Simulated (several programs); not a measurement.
What each method gives for CaF2 (Fm-3m)

Measured values to be reproduced:
- volume: 13.59 Å³ an atom (from the lattice constants; cubic lattice constant; 300 K; a printed reference work on crystal parameters and ion channeling angle data)

CaF2 (started from an entry of an open crystallographic database), relaxed with r2SCAN in the unnamed code, was computed with several methods. The symmetry is Fm-3m (No. 225, cubic); a = 5.439 Å in the conventional setting, 13.41 Å³ an atom. Around Ca lie 8 F at 2.36 Å; around F lie 4 Ca at 2.36 Å. The values are computed, spin-unpolarised.

```cif
data_structure
_symmetry_space_group_name_H-M 'P 1'
_symmetry_Int_Tables_number 1
_cell_length_a 3.8461
_cell_length_b 3.8461
_cell_length_c 3.8461
_cell_angle_alpha 60.000
_cell_angle_beta 60.000
_cell_angle_gamma 60.000
_cell_volume 40.23
loop_
_atom_site_label
_atom_site_type_symbol
_atom_site_fract_x
_atom_site_fract_y
_atom_site_fract_z
_atom_site_occupancy
Ca1 Ca 0.00000 0.00000 0.00000 1
F1 F 0.25000 0.25000 0.25000 1
F2 F 0.75000 0.75000 0.75000 1
```

Gaps and times are for a single point on this cell; volume and bulk modulus come from each method's own relaxation or energy curve at fixed shape. Times are rough, from shared hosts (Arm Neoverse V1; Arm Neoverse V2; NVIDIA H100 80GB HBM3), and each method has its own mesh and cell size. A dagger marks a closed or tiny gap in a crystal that DFT finds insulating: a failure of the method or a wrong SCF state. PM6 (MOPAC), PM7 (MOPAC), GFN1-xTB (tblite), GFN2-xTB (tblite) treat a cluster of cells at its zone centre, which samples few k points: where these miss a band edge, the gap comes out too large for that reason alone. Gaps from k meshes are read at a limited set of points (mesh, symmetry points, PBE's band edges), so each method's own least gap may be somewhat smaller. xTB and the PM methods were fitted mostly to molecules, and can miss a solid's gap by electronvolts. Minimal bases can be far off for gaps. Times of the plane-wave ladder aren't listed, since it ran on unlike processors and cards. GLLB-SC's gap includes the derivative discontinuity. G0W0 is at finite bands, cutoff and mesh. d marks a direct gap, i an indirect one (no mark: not told apart), a dash a value that wasn't computed or didn't pass its checks.

```json
{"method": "PBEsol", "kind": "semilocal", "gap (eV)": "–", "own volume (Å³/atom)": "13.27", "bulk modulus (GPa)": "–", "atoms computed": "3", "processor time": "–"}
{"method": "light PBE (260 eV and a coarse mesh)", "kind": "light plane-wave", "gap (eV)": "7.48 i", "own volume (Å³/atom)": "–", "bulk modulus (GPa)": "–", "atoms computed": "3", "processor time": "0.62 s"}
{"method": "LDA", "kind": "semilocal", "gap (eV)": "7.00 i", "own volume (Å³/atom)": "12.59", "bulk modulus (GPa)": "–", "atoms computed": "3", "processor time": "–"}
{"method": "PBE", "kind": "semilocal", "gap (eV)": "7.38 i", "own volume (Å³/atom)": "13.94", "bulk modulus (GPa)": "78", "atoms computed": "3", "processor time": "–"}
{"method": "PM7 (MOPAC)", "kind": "semi-empirical", "gap (eV)": "0.00†", "own volume (Å³/atom)": "–", "bulk modulus (GPa)": "–", "atoms computed": "cluster", "processor time": "–"}
{"method": "r2SCAN", "kind": "semilocal", "gap (eV)": "8.03 i", "own volume (Å³/atom)": "13.41", "bulk modulus (GPa)": "90", "atoms computed": "3", "processor time": "–"}
{"method": "PM6 (MOPAC)", "kind": "semi-empirical", "gap (eV)": "9.86", "own volume (Å³/atom)": "–", "bulk modulus (GPa)": "–", "atoms computed": "cluster", "processor time": "–"}
{"method": "GFN1-xTB (tblite)", "kind": "tight binding", "gap (eV)": "0.72†", "own volume (Å³/atom)": "–", "bulk modulus (GPa)": "–", "atoms computed": "cluster", "processor time": "–"}
{"method": "PBE/SZV (CP2K)", "kind": "small basis", "gap (eV)": "4.15 i", "own volume (Å³/atom)": "–", "bulk modulus (GPa)": "–", "atoms computed": "3", "processor time": "–"}
{"method": "GFN2-xTB (tblite)", "kind": "tight binding", "gap (eV)": "3.77", "own volume (Å³/atom)": "–", "bulk modulus (GPa)": "–", "atoms computed": "cluster", "processor time": "–"}
{"method": "GLLB-SC (GPAW)", "kind": "model potential", "gap (eV)": "13.05", "own volume (Å³/atom)": "–", "bulk modulus (GPa)": "–", "atoms computed": "3", "processor time": "–"}
{"method": "G0W0@LDA (140 eV screening cutoff)", "kind": "many-body", "gap (eV)": "10.50", "own volume (Å³/atom)": "–", "bulk modulus (GPa)": "–", "atoms computed": "3", "processor time": "–"}
{"method": "PBE/DZVP (CP2K)", "kind": "small basis", "gap (eV)": "7.40 i", "own volume (Å³/atom)": "14.22", "bulk modulus (GPa)": "75", "atoms computed": "3", "processor time": "–"}
{"method": "PBE/single zeta (GPAW)", "kind": "small basis", "gap (eV)": "7.03 i", "own volume (Å³/atom)": "–", "bulk modulus (GPa)": "–", "atoms computed": "3", "processor time": "–"}
{"method": "LC-ωPBE", "kind": "hybrid", "gap (eV)": "15.05 i", "own volume (Å³/atom)": "–", "bulk modulus (GPa)": "–", "atoms computed": "3", "processor time": "–"}
{"method": "G0W0@r2SCAN (180 eV screening cutoff)", "kind": "many-body", "gap (eV)": "10.90", "own volume (Å³/atom)": "–", "bulk modulus (GPa)": "–", "atoms computed": "3", "processor time": "–"}
{"method": "PBE0", "kind": "hybrid", "gap (eV)": "10.21 i", "own volume (Å³/atom)": "–", "bulk modulus (GPa)": "–", "atoms computed": "3", "processor time": "–"}
{"method": "HSE06", "kind": "hybrid", "gap (eV)": "9.45 i", "own volume (Å³/atom)": "13.62", "bulk modulus (GPa)": "–", "atoms computed": "3", "processor time": "–"}
{"method": "DDH-PBE0", "kind": "hybrid", "gap (eV)": "12.40 i", "own volume (Å³/atom)": "–", "bulk modulus (GPa)": "–", "atoms computed": "3", "processor time": "–"}
{"method": "G0W0@PBE (260 eV screening cutoff)", "kind": "many-body", "gap (eV)": "10.68", "own volume (Å³/atom)": "–", "bulk modulus (GPa)": "–", "atoms computed": "3", "processor time": "–"}
{"method": "G0W0@HSE06 (180 eV screening cutoff)", "kind": "many-body", "gap (eV)": "11.52", "own volume (Å³/atom)": "–", "bulk modulus (GPa)": "–", "atoms computed": "3", "processor time": "–"}
{"method": "r2SCAN0", "kind": "hybrid", "gap (eV)": "10.60 i", "own volume (Å³/atom)": "–", "bulk modulus (GPa)": "–", "atoms computed": "3", "processor time": "–"}
{"method": "G0W0@PBE0 (180 eV screening cutoff)", "kind": "many-body", "gap (eV)": "11.75", "own volume (Å³/atom)": "–", "bulk modulus (GPa)": "–", "atoms computed": "3", "processor time": "–"}
```

Against HSE06 (9.45 eV) and with closed or daggered gaps left aside, the nearest gap at the points sampled is that of PM6 (MOPAC) (+0.41 eV) and the farthest that of GFN2-xTB (tblite) (-5.68 eV). HSE06 is only a yardstick of convenience: for gaps this wide it usually falls short of measured ones, so a larger value can be the better one.

Volumes against r2SCAN's: PBEsol -1.0 %, LDA -6.1 %, PBE +4.0 %, PBE/DZVP (CP2K) +6.0 %, HSE06 +1.6 %.

Comparison with experiment:
- Volume, measured 13.59 Å³ an atom: PBEsol -2.3 %, LDA -7.3 %, PBE +2.6 %, r2SCAN -1.3 %, PBE/DZVP (CP2K) +4.6 %, HSE06 +0.3 %.
The calculations are for a static lattice; samples hold vibrations, temperature and, in optical gaps, excitons. A measured value is shown where most reports agree with it, and only for the quantities listed.
